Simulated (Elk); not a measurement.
An Elk run on BiTe with settings drawn from a wide range, so not all are converged; totals and levels move with the basis, and no second program has checked them. These are results of DFT, PBE, all-electron APW+lo, Dirac cores, scalar-relativistic bands (Elk 11.2.3 with local patches), not measurements. Elk's input is in atomic units.

Command: `OMP_NUM_THREADS=1 elk` The run took about 29 s on 1 thread of a shared machine.

```
tasks
  0
  110
  115
  21

xctype
  20

rgkmax
  8.5

gmaxvr
  10

lmaxapw
  10

lmaxo
  8

lmaxi
  4

nrmtscf
  1.5

nempty
  4

epspot
  1e-07

epsengy
  1e-05

maxscl
  100

swidth
  0.004

stype
  3

lradstp
  2

mixtype
  3

hmaxvr
  6

tforce
  .false.

sppath
  './'

avec
  0.00000000000 6.18859183560 6.18859183560
  6.18859183560 0.00000000000 6.18859183560
  6.18859183560 6.18859183560 0.00000000000

atoms
  2
  'Bi.in'
  1
  0.000000000000 0.000000000000 0.000000000000   0.000 0.000 0.000
  'Te.in'
  1
  0.500000000000 0.500000000000 0.500000000000   0.000 0.000 0.000

ngridk
  9 9 9

plot1d
  8 30
  0.0000000000 0.0000000000 0.0000000000
  0.5000000000 -0.0000000000 0.5000000000
  0.6250000000 0.2500000000 0.6250000000
  0.3750000000 0.3750000000 0.7500000000
  0.0000000000 0.0000000000 0.0000000000
  0.5000000000 0.5000000000 0.5000000000
  0.5000000000 0.2500000000 0.7500000000
  0.5000000000 -0.0000000000 0.5000000000
```

Muffin-tin radii in the species files: Te 2.60, Bi 2.80 bohr.

Structure from Materials Project entry mp-567362 (possibly hypothetical), not relaxed further. The listed cell was then made from it by scaling, straining or moving an atom.

Spin–orbit coupling is left out, though it moves levels of the heavy atoms by tenths of an eV or more.

INFO.OUT:

```
┌─────────────────────────┐
│ Elk code version 11.2.3 │
└─────────────────────────┘

All units are atomic (Hartree, Bohr, etc.)

┌─────────────────────────────────────────────────┐
│ Ground-state run starting from atomic densities │
└─────────────────────────────────────────────────┘

Lattice vectors :
   0.000000000       6.188591836       6.188591836
   6.188591836       0.000000000       6.188591836
   6.188591836       6.188591836       0.000000000

Reciprocal lattice vectors :
 -0.5076425683      0.5076425683      0.5076425683
  0.5076425683     -0.5076425683      0.5076425683
  0.5076425683      0.5076425683     -0.5076425683

Unit cell volume      :    474.0296594
Brillouin zone volume :   0.5232799436

Muffin-tin inner radius fraction :   0.1000000000E-01

Nuclei treated as point charges

Species : 1 (Bi)
 parameters loaded from : Bi.in
 name : bismuth
 nuclear charge    :   -83.00000000
 electronic charge :    83.00000000
 atomic mass :    380947.9285
 muffin-tin radius :    2.800000000
 number of radial points in muffin-tin :   1049
 inner part over the whole radius :   0.9974849821E-02
 number on inner part of muffin-tin    :    761
 approximate nuclear radius :   0.1052171418E-03
 number of mesh points to nuclear radius :    412
 atomic positions (lattice), magnetic fields (Cartesian) :
  1 :   0.00000000  0.00000000  0.00000000    0.00000000  0.00000000  0.00000000

Species : 2 (Te)
 parameters loaded from : Te.in
 name : tellurium
 nuclear charge    :   -52.00000000
 electronic charge :    52.00000000
 atomic mass :    232600.5708
 muffin-tin radius :    2.600000000
 number of radial points in muffin-tin :    899
 inner part over the whole radius :   0.9864889498E-02
 number on inner part of muffin-tin    :    647
 approximate nuclear radius :   0.8944870508E-04
 number of mesh points to nuclear radius :    338
 atomic positions (lattice), magnetic fields (Cartesian) :
  1 :   0.50000000  0.50000000  0.50000000    0.00000000  0.00000000  0.00000000

Total number of atoms per unit cell :    2
Total muffin-tin volume :    165.5744992
 ratio of muffin-tin to unit cell volume :   0.3492914334

Spin treatment :
 spin-unpolarised

Number of Bravais lattice symmetries :   48
Number of crystal symmetries         :   48
Crystal has inversion symmetry
Real symmetric eigensolver will be used

k-point grid :      9     9     9
k-point offset :    0.000000000       0.000000000       0.000000000
k-point set is reduced with full crystal symmetry group
Total number of k-points :       35

Muffin-tin radius times maximum |G+k| :    8.500000000
 using average radius
Maximum |G+k| for APW functions       :    3.148148148
Maximum (1/2)|G+k|²                   :    4.955418381
Maximum |G| for potential and density :    10.00000000
Constant for pseudocharge density :    7
 order of it for each species :   14  14
 order of it for pair densities of each species (exact exchange by exxq0 0: 16) :   14  13
Radial integration step length :    2

G-vector grid sizes :     28    28    28
Number of G-vectors :     7991

Maximum angular momentum used for
 APW functions            :   10
 outer part of muffin-tin :    8
 inner part of muffin-tin :    4

Total nuclear charge    :   -135.0000000
Total core charge       :    104.0000000
Total valence charge    :    31.00000000
Total excess charge     :    0.000000000
Total electronic charge :    135.0000000

Effective Wigner radius, rₛ :   0.9428900352

Number of empty states         :      8
Total number of valence states :     24
Total number of core states    :    104

Third-order local-orbitals added for an l without core states : T
Total number of local-orbitals :     30

Exchange-correlation functional :     20     0     0
 Perdew-Burke-Ernzerhof, Phys. Rev. Lett. 77, 3865 (1996)
 gradient requirement :    1
 generalised gradient approximation (GGA)

Smearing type :    3
 Fermi-Dirac
Smearing width :   0.4000000000E-02
Effective electronic temperature (K) :    1263.100099

Mixing type :    3
 Broyden mixing, J. Phys. A: Math. Gen. 17, L317 (1984)

Kohn-Sham potential initialised from atomic data

┌──────────────────────────────┐
│ Self-consistent loop started │
└──────────────────────────────┘

┌─────────────────┐
│ Loop number : 1 │
└─────────────────┘

Energies :
 Fermi                       :     0.86268535272808E-01
 sum of occupied eigenvalues :     -17522.215865452
 electron kinetic            :      32433.581952526
 core electron kinetic       :      32119.522327161
 Coulomb                     :     -60237.903875575
 Coulomb potential           :     -49192.883213943
 nuclear-nuclear             :     -2156.7570427186
 electron-nuclear            :     -67001.202292749
 Hartree                     :      8920.0554598926
 Madelung                    :     -35641.462268603
 xc potential                :     -762.91460403478
 exchange                    :     -566.87722694397
 correlation                 :     -7.9307863000383
 electron entropic           :    -0.24186421658410E-02
 total energy                :     -28379.132354935

Density of states at Fermi energy :    47.29548561
 (states/Hartree/unit cell)

Estimated indirect band gap :   0.3544917289E-02
 from k-point 31 to k-point 4
Estimated direct band gap   :   0.8894115293E-02
 at k-point 4

Charges :
 core                        :    104.0000000
 valence                     :    31.00000000
 interstitial                :    4.185153292
 muffin-tins (core leakage)
  species : 1 (Bi)
   atom 1                    :    80.93803326     (  0.6874837895E-03)
  species : 2 (Te)
   atom 1                    :    49.87681345     (  0.4023521931E-03)
 total in muffin-tins        :    130.8148467
 total calculated charge     :    134.9988624
 total charge                :    135.0000000
 error                       :   0.1137589963E-02

┌─────────────────┐
│ Loop number : 2 │
└─────────────────┘

Energies :
 Fermi                       :     0.87288410584357E-01
 sum of occupied eigenvalues :     -17522.111716926
 electron kinetic            :      32432.175874724
 core electron kinetic       :      32118.370050806
 Coulomb                     :     -60237.918746285
 Coulomb potential           :     -49192.830388644
 nuclear-nuclear             :     -2156.7570427186
 electron-nuclear            :     -67001.281976834
 Hartree                     :      8920.1202732683
 Madelung                    :     -35641.503551963
 xc potential                :     -761.45720300598
 exchange                    :     -566.87848347141
 correlation                 :     -7.9307960447571
 electron entropic           :    -0.24166709093102E-02
 total energy                :     -28380.554567748

Density of states at Fermi energy :    47.24546467
 (states/Hartree/unit cell)

Estimated indirect band gap :   0.3548628039E-02
 from k-point 31 to k-point 4
Estimated direct band gap   :   0.8865254055E-02
 at k-point 4

Charges :
 core                        :    104.0000000
 valence                     :    31.00000000
 interstitial                :    4.184122610
 muffin-tins (core leakage)
  species : 1 (Bi)
   atom 1                    :    80.93996575     (  0.6870511320E-03)
  species : 2 (Te)
   atom 1                    :    49.87591164     (  0.4022753304E-03)
 total in muffin-tins        :    130.8158774
 total calculated charge     :    134.9988629
 total charge                :    135.0000000
 error                       :   0.1137055892E-02

RMS change in Kohn-Sham potential (target) :   0.1114923843     (  0.1000000000E-06)
Absolute change in total energy (target)   :    1.422212813     (  0.1000000000E-04)

[... loops left out ...]

┌──────────────────┐
│ Loop number : 16 │
└──────────────────┘

Energies :
 Fermi                       :     0.20986617418558
 sum of occupied eigenvalues :     -17506.886875934
 electron kinetic            :      32434.135036354
 core electron kinetic       :      32118.171826458
 Coulomb                     :     -60237.739574978
 Coulomb potential           :     -49189.203141941
 nuclear-nuclear             :     -2156.7570427186
 electron-nuclear            :     -67004.267973450
 Hartree                     :      8923.2854411901
 Madelung                    :     -35643.138004008
 xc potential                :     -751.81877034787
 exchange                    :     -566.93722737267
 correlation                 :     -7.9306280881631
 electron entropic           :    -0.23463628729744E-02
 total energy                :     -28378.474740448

Density of states at Fermi energy :    45.45796465
 (states/Hartree/unit cell)

Estimated indirect band gap :   0.3814419331E-02
 from k-point 31 to k-point 26
Estimated direct band gap   :   0.7743827070E-02
 at k-point 4

Charges :
 core                        :    104.0000000
 valence                     :    31.00000000
 interstitial                :    4.086280469
 muffin-tins (core leakage)
  species : 1 (Bi)
   atom 1                    :    81.04940309     (  0.6638900085E-03)
  species : 2 (Te)
   atom 1                    :    49.86431644     (  0.3948975510E-03)
 total in muffin-tins        :    130.9137195
 total calculated charge     :    134.9988959
 total charge                :    135.0000000
 error                       :   0.1104065985E-02

RMS change in Kohn-Sham potential (target) :   0.1080212046E-07 (  0.1000000000E-06)
Absolute change in total energy (target)   :   0.7410446415E-05 (  0.1000000000E-04)

Convergence targets achieved

┌──────────────────┐
│ Loop number : 17 │
└──────────────────┘

Energies :
 Fermi                       :     0.20986617722523
 sum of occupied eigenvalues :     -17506.886875584
 electron kinetic            :      32434.135036585
 core electron kinetic       :      32118.171826507
 Coulomb                     :     -60237.739575124
 Coulomb potential           :     -49189.203142309
 nuclear-nuclear             :     -2156.7570427186
 electron-nuclear            :     -67004.267973355
 Hartree                     :      8923.2854409487
 Madelung                    :     -35643.138003970
 xc potential                :     -751.81876986052
 exchange                    :     -566.93722736829
 correlation                 :     -7.9306280891903
 electron entropic           :    -0.23463628703399E-02
 total energy                :     -28378.474740360

Density of states at Fermi energy :    45.45796466
 (states/Hartree/unit cell)

Estimated indirect band gap :   0.3814419553E-02
 from k-point 31 to k-point 26
Estimated direct band gap   :   0.7743829193E-02
 at k-point 4

Charges :
 core                        :    104.0000000
 valence                     :    31.00000000
 interstitial                :    4.086280516
 muffin-tins (core leakage)
  species : 1 (Bi)
   atom 1                    :    81.04940305     (  0.6638900101E-03)
  species : 2 (Te)
   atom 1                    :    49.86431643     (  0.3948975526E-03)
 total in muffin-tins        :    130.9137195
 total calculated charge     :    134.9988959
 total charge                :    135.0000000
 error                       :   0.1104065988E-02

┌──────────────────────────────┐
│ Self-consistent loop stopped │
└──────────────────────────────┘

Warning : core states of species 1 leak from the muffin-tin :   0.6638900101E-03

Warning : core states of species 2 leak from the muffin-tin :   0.3948975526E-03

Wrote STATE.OUT
```

Elk prints its gap estimates for metals too, where they mean nothing.
